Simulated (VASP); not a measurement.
# HfO2 (Fm-3m) in VASP: further runs

Runs on HfO2. Level: PBE. Tasks: single point.

Everything below comes from runs of VASP 6.6.1. Logs are shortened: lines on timing, memory, paths and dates and some standing lists are left out, and cuts for length are marked.

**1. The structure**

Symmetry: Fm-3m, No. 225, cubic system. Conventional cell: a = 5.115 Å, b = 5.115 Å, c = 5.115 Å, α = 90.00°, β = 90.00°, γ = 90.00°. Hf (site symmetry m-3m) is surrounded by 8 O at 2.21 Å. Around O (site symmetry -43m) lie 4 Hf at 2.21 Å.

Measurements of this composition are mostly on another form, of space group No. 14.

**2. Single point, PBE**

INCAR

```
ADDGRID  = False        
ALGO     = Normal         # electronic algorithm
EDIFF    = 0.001          # SCF threshold, eV
ENCUT    = 400            # plane-wave cutoff, eV
GGA      = PE             # functional
ISIF     = 2              # what is computed and relaxed
ISMEAR   = 0              # smearing method
LASPH    = True           # aspherical terms in the spheres
LCHARG   = False          # write CHGCAR
LREAL    = False          # projectors in reciprocal space
LWAVE    = False          # write WAVECAR
NELM     = 100            # most SCF steps
PREC     = Accurate       # precision mode
SIGMA    = 0.05           # smearing width, eV
```

KPOINTS

```
k-points
0
Gamma
  5 5 5
```

POSCAR

```
HfO2
1.0
    0.0000000000      2.5575000000      2.5575000000
    2.5575000000      0.0000000000      2.5575000000
    2.5575000000      2.5575000000      0.0000000000
Hf O
1 2
Direct
    0.0000000000      0.0000000000      0.0000000000
    0.7500000000      0.7500000000      0.7500000000
    0.2500000000      0.2500000000      0.2500000000
```

Potentials or basis: VASP PAW PBE potentials, release 64 (Hf_pv, O).

On the command line:

```sh
$ cat potpaw_PBE.64/Hf_pv/POTCAR potpaw_PBE.64/O/POTCAR > POTCAR
$ mpirun -np 1 vasp_std > vasp.out
```

OUTCAR:

```text
EDIFF = 0.001
   ENCUT = 400
   GGA = PE
   ISIF = 2
   ISMEAR = 0
   LASPH = True
   LREAL = False
   NELM = 100
   PREC = Accurate

 Found     10 irreducible k-points:

 Following reciprocal coordinates:
            Coordinates               Weight
  0.000000  0.000000  0.000000      1.000000
  0.200000  0.000000  0.000000      8.000000
  0.400000  0.000000  0.000000      8.000000
  0.200000  0.200000  0.000000      6.000000
  0.400000  0.200000  0.000000     24.000000
 -0.400000  0.200000  0.000000     24.000000
   k-points           NKPTS =     10   k-points in BZ     NKDIM =     10   number of bands    NBANDS=     15
   number of dos      NEDOS =    301   number of ions     NIONS =      3
   total plane-waves  NPLWV =  13824
   dimension x,y,z NGX =    24 NGY =   24 NGZ =   24
   dimension x,y,z NGXF=    48 NGYF=   48 NGZF=   48
   ions per type =               1   2
   NGX,Y,Z   is equivalent  to a cutoff of  11.03, 11.03, 11.03 a.u.
   NGXF,Y,Z  is equivalent  to a cutoff of  22.06, 22.06, 22.06 a.u.
 SYSTEM =  unknown system
   PREC   = accura    normal or accurate (medium, high low for compatibility)
   ISTART =      0    job   : 0-new  1-cont  2-samecut
   ICHARG =      2    charge: 1-file 2-atom 10-const
   ISPIN  =      1    spin polarized calculation?
   LNONCOLLINEAR =      F non collinear calculations
   LSORBIT =      F    spin-orbit coupling
   LASPH  =      T    aspherical Exc in radial PAW
   ENCUT  =  400.0 eV  29.40 Ry    5.42 a.u.   5.90  5.90  5.90*2*pi/ulx,y,z
   NELM   =    100;   NELMIN=  2; NELMDL= -5     # of ELM steps
   EDIFF  = 0.1E-02   stopping-criterion for ELM
   LREAL  =      F    real-space projection
   EDIFFG = 0.1E-01   stopping-criterion for IOM
   NSW    =      0    number of steps for IOM
   IBRION =     -1    ionic relax: 0-MD 1-quasi-New 2-CG
   NFREE  =      0    steps in history (QN), initial steepest desc. (CG)
   ISIF   =      2    stress and relaxation
   ISYM   =      2    0-nonsym 1-usesym 2-fastsym
   POTIM  = 0.5000    time-step for ionic-motion
   TEBEG  =    0.0;   TEEND  =   0.0 temperature during run
   PSTRESS=    0.0 pullay stress
   NELECT =      22.0000    total number of electrons
   NUPDOWN=      -1.0000    fix difference up-down
   EMIN   =  10.00;   EMAX   =-10.00  energy-range for DOS
   EFERMI =   0.00;   METHOD = LEGACY
   ISMEAR =     0;   SIGMA  =   0.05  broadening in eV -4-tet -1-fermi 0-gaus
   EFERMI_NEDOS =   21; number of points for ismear=-14 and -15
   IALGO  =     38    algorithm
   IMIX   =      4    mixing-type and parameters
     AMIX     =   0.40;   BMIX     =  1.00
     AMIX_MAG =   1.60;   BMIX_MAG =  1.00
  volume/ion in A,a.u.               =      11.15        75.26
  Fermi-wavevector in a.u.,A,eV,Ry     =   1.423607  2.690227 27.574337  2.026657
  Thomas-Fermi vector in A             =   2.544186
   LORBIT       =      0    0 simple, 1 ext, 2 COOP (PROOUT), +10 PAW based schemes
   GGA     = PE    functional components
   LHFCALC =     F    Hartree Fock is set to
   AEXX    =    0.0000 exact exchange contribution
   IVDW    =     0    specifies the selected vdW correction
   LEPSILON=     F    determine dielectric tensor
   LRPA    =     F    only Hartree local field effects (RPA)
 non-spin polarized calculation
 Gauss-broadening in eV      SIGMA  =   0.05
  energy-cutoff  :      400.00
  volume of cell :       33.46
 maximum number of plane-waves:       620
   NGX = 11   NGY = 11   NGZ = 11

 number of electron      21.9999985 magnetization

 Free energy of the ion-electron system (eV)
  ---------------------------------------------------
  ext. energy  EPLUGINS =         0.00000000
  ---------------------------------------------------
  free energy    TOTEN  =       -30.27380811 eV

  energy without entropy =      -30.27380811  energy(sigma->0) =      -30.27380811

 E-fermi :   4.0763     XC(G=0): -11.7005

 val. band max:        3.8436744894   @ k =  -0.4000   0.4000   0.0000
 cond. band min:       7.8751392910   @ k =   0.0000   0.0000   0.0000
 fundamental gap:      4.0314648016
 Fermi energy:         4.0762812289

 k-point     1 :       0.0000    0.0000    0.0000
  band No.  band energies     occupation
      1     -25.7444      2.00000
      2     -25.7444      2.00000
      3     -25.7444      2.00000
      4     -14.5285      2.00000
      5     -11.6351      2.00000
      6      -1.1436      2.00000
      7      -1.1436      2.00000
      8      -1.1436      2.00000
      9       3.4405      2.00000
     10       3.4405      2.00000
     11       3.4405      2.00000
     12       7.8751      0.00000
     13       7.8751      0.00000
     14       9.6627      0.00000
     15      14.1505      0.00000

 k-point     2 :       0.2000    0.0000    0.0000
  band No.  band energies     occupation
      1     -25.8822      2.00000
      2     -25.7598      2.00000
      3     -25.7598      2.00000
      4     -14.0696      2.00000
      5     -11.9852      2.00000
      6      -0.7946      2.00000
      7      -0.7946      2.00000
      8      -0.2216      2.00000
      9       2.4557      2.00000
     10       2.8654      2.00000
     11       2.8654      2.00000
     12       8.4189      0.00000
     13       8.4189      0.00000
     14      10.8372      0.00000
     15      12.9913      0.00000

 k-point     3 :       0.4000    0.0000    0.0000
  band No.  band energies     occupation
      1     -26.0918      2.00000
      2     -25.7845      2.00000
      3     -25.7845      2.00000
      4     -13.4094      2.00000
      5     -12.3370      2.00000
      6      -0.2232      2.00000
      7      -0.2232      2.00000
      8       1.1491      2.00000
      9       1.2318      2.00000
     10       2.2909      2.00000
     11       2.2909      2.00000
     12       8.6186      0.00000
     13       8.6186      0.00000
     14      10.6990      0.00000
     15      13.2777      0.00000

 k-point     4 :       0.2000    0.2000    0.0000
  band No.  band energies     occupation
      1     -25.8925      2.00000
      2     -25.7824      2.00000
      3     -25.7824      2.00000
      4     -13.8941      2.00000
      5     -12.1106      2.00000
      6      -0.7326      2.00000
      7      -0.7326      2.00000
      8       0.3372      2.00000
      9       0.9084      2.00000
     10       3.4423      2.00000
     11       3.4423      2.00000
     12       8.3375      0.00000
     13       8.4584      0.00000
     14      11.4143      0.00000
     15      12.9638      0.00000

 k-point     5 :       0.4000    0.2000    0.0000
  band No.  band energies     occupation
      1     -26.0401      2.00000
      2     -25.8351      2.00000
      3     -25.8093      2.00000
      4     -13.2236      2.00000
      5     -12.4820      2.00000
      6      -0.5842      2.00000
      7      -0.1739      2.00000
      8       0.0486      2.00000
      9       1.9201      2.00000
     10       2.8102      2.00000
     11       2.8614      2.00000
     12       8.5803      0.00000
     13       8.7649      0.00000
     14      11.1413      0.00000
     15      12.3395      0.00000

 k-point     6 :      -0.4000    0.2000    0.0000
  band No.  band energies     occupation
      1     -26.0752      2.00000
      2     -25.8914      2.00000
      3     -25.8035      2.00000
      4     -13.0620      2.00000
      5     -12.4883      2.00000
      6      -0.7536      2.00000
      7       0.1679      2.00000
      8       0.3753      2.00000
      9       1.7535      2.00000
     10       2.4268      2.00000
     11       2.9481      2.00000
     12       8.4387      0.00000
     13       9.0307      0.00000
     14      10.8339      0.00000
     15      11.9679      0.00000

 [... further k-points ...]

------------------------ aborting loop because EDIFF is reached ----------------------------------------

  FORCE on cell =-STRESS in cart. coord.  units (eV):
  Direction    XX          YY          ZZ          XY          YZ          ZX
  --------------------------------------------------------------------------------------
  -------------------------------------------------------------------------------------
  Total       -2.3900217     -2.3900217     -2.3900217      0.0000000      0.0000000     -0.0000000
  in kB     -114.4551949   -114.4551949   -114.4551949      0.0000000      0.0000000     -0.0000000
  external PRESSURE =    -114.4551949 kB  Pullay stress =       0.0000000 kB

 VOLUME and BASIS-vectors are now :
 -----------------------------------------------------------------------------
  energy-cutoff  :      400.00
  volume of cell :       33.46
      direct lattice vectors                 reciprocal lattice vectors
     0.000000000  2.557500000  2.557500000    -0.195503421  0.195503421  0.195503421
     2.557500000  0.000000000  2.557500000     0.195503421 -0.195503421  0.195503421
     2.557500000  2.557500000  0.000000000     0.195503421  0.195503421 -0.195503421

 POSITION                                       TOTAL-FORCE (eV/Angst)
 -----------------------------------------------------------------------------------
      0.00000      0.00000      0.00000         0.000000     -0.000000      0.000000
      3.83625      3.83625      3.83625        -0.000000     -0.000000     -0.000000
      1.27875      1.27875      1.27875         0.000000      0.000000      0.000000
 -----------------------------------------------------------------------------------
    total drift:                               -0.000000      0.000000      0.000000

  FREE ENERGIE OF THE ION-ELECTRON SYSTEM (eV)
  ---------------------------------------------------
  free  energy   TOTEN  =       -30.2738081117 eV

  energy  without entropy=      -30.2738081117  energy(sigma->0) =      -30.27380811
```

Wall time 6.7 s (1 thread of AMD EPYC 7R43 (Zen 3), shared host); peak memory 0.1 GiB.

The run converged, but some of its settings lie outside the range that counts as converged, so its numbers aren't taken as properties of the crystal.

Results:

* Free energy: -30.2738 eV
* Band gap on the k mesh: 4.03 eV, indirect (least direct gap 4.35 eV)

Caveat: the k mesh is coarse (spacing up to 0.43 Å⁻¹), so the values aren't converged; the cutoff is under 1.25 times the usual one of these potentials, so pressure, stress and relaxed cells hold a basis-set (Pulay) error; spin-orbit coupling is left out, which moves the levels of the heavy elements; an odd mesh through Γ misses points on the zone boundary, where band edges often lie.

**3. Single point, PBE**

INCAR is that of step 2.

KPOINTS is that of step 2.

POSCAR

```
HfO2
1.0
    0.0000000000      2.5575000000      2.5575000000
    2.5575000000      0.0000000000      2.5575000000
    2.5575000000      2.5575000000      0.0000000000
Hf O
1 2
Direct
    0.0043290000      0.0365390000     -0.0536760000
    0.7378460000      0.7681010000      0.7539370000
    0.2618940000      0.2143190000      0.2323620000
```

Potentials or basis: VASP PAW PBE potentials, release 64 (Hf_pv, O).

On the command line:

```sh
$ cat potpaw_PBE.64/Hf_pv/POTCAR potpaw_PBE.64/O/POTCAR > POTCAR
$ mpirun -np 1 vasp_std > vasp.out
```

OUTCAR:

```text
EDIFF = 0.001
   ENCUT = 400
   GGA = PE
   ISIF = 2
   ISMEAR = 0
   LASPH = True
   LREAL = False
   NELM = 100
   PREC = Accurate

 Found     63 irreducible k-points:

 Following reciprocal coordinates:
            Coordinates               Weight
  0.000000  0.000000  0.000000      1.000000
  0.200000  0.000000  0.000000      2.000000
  0.000000  0.200000  0.000000      2.000000
[... 187 lines left out ...]
------------------------ aborting loop because EDIFF is reached ----------------------------------------

  FORCE on cell =-STRESS in cart. coord.  units (eV):
  Direction    XX          YY          ZZ          XY          YZ          ZX
  --------------------------------------------------------------------------------------
  -------------------------------------------------------------------------------------
  Total       -1.1536864     -1.8021633     -1.6903158      0.4535127      0.6597132     -0.0858908
  in kB      -55.2486215    -86.3033773    -80.9471405     21.7181663     31.5928537     -4.1132044
  external PRESSURE =     -74.1663798 kB  Pullay stress =       0.0000000 kB

 VOLUME and BASIS-vectors are now :
 -----------------------------------------------------------------------------
  energy-cutoff  :      400.00
  volume of cell :       33.46
      direct lattice vectors                 reciprocal lattice vectors
     0.000000000  2.557500000  2.557500000    -0.195503421  0.195503421  0.195503421
     2.557500000  0.000000000  2.557500000     0.195503421 -0.195503421  0.195503421
     2.557500000  2.557500000  0.000000000     0.195503421  0.195503421 -0.195503421

 POSITION                                       TOTAL-FORCE (eV/Angst)
 -----------------------------------------------------------------------------------
      2.51367      2.43130      0.10452         0.160219      0.111154     -0.263126
      3.89261      3.81524      3.85146        -1.616927     -0.103428     -0.534142
      1.14239      1.26406      1.21791         1.456708     -0.007725      0.797268
 -----------------------------------------------------------------------------------
    total drift:                               -0.000589      0.001166     -0.000941

  FREE ENERGIE OF THE ION-ELECTRON SYSTEM (eV)
  ---------------------------------------------------
  free  energy   TOTEN  =       -30.0661816583 eV

  energy  without entropy=      -30.0661816583  energy(sigma->0) =      -30.06618166
```

stdout:

```text
POSCAR found type information on POSCAR HfO
 POSCAR found :  2 types and       3 ions
 scaLAPACK will be used
 LDA part: xc-table for (Slater+PW92), standard interpolation
 POSCAR, INCAR and KPOINTS ok, starting setup
 FFT: planning ... GRIDC
 FFT: planning ... GRID_SOFT
 FFT: planning ... GRID
 WAVECAR not read
 entering main loop
```

It took 27 s on 1 thread of AMD EPYC 7R43 (Zen 3), shared host; peak memory 0.11 GiB.

The run converged, but some of its settings lie outside the range that counts as converged, so its numbers aren't taken as properties of the crystal.

Results:

- Free energy: -30.0662 eV
- Largest force: 1.706 eV/Å
- Band gap on the k mesh: 3.89 eV, indirect (least direct gap 3.95 eV)

Caveat: the k mesh is coarse (spacing up to 0.43 Å⁻¹), so the values aren't converged; the cutoff is under 1.25 times the usual one of these potentials, so pressure, stress and relaxed cells hold a basis-set (Pulay) error; spin-orbit coupling is left out, which moves the levels of the heavy elements; an odd mesh through Γ misses points on the zone boundary, where band edges often lie.
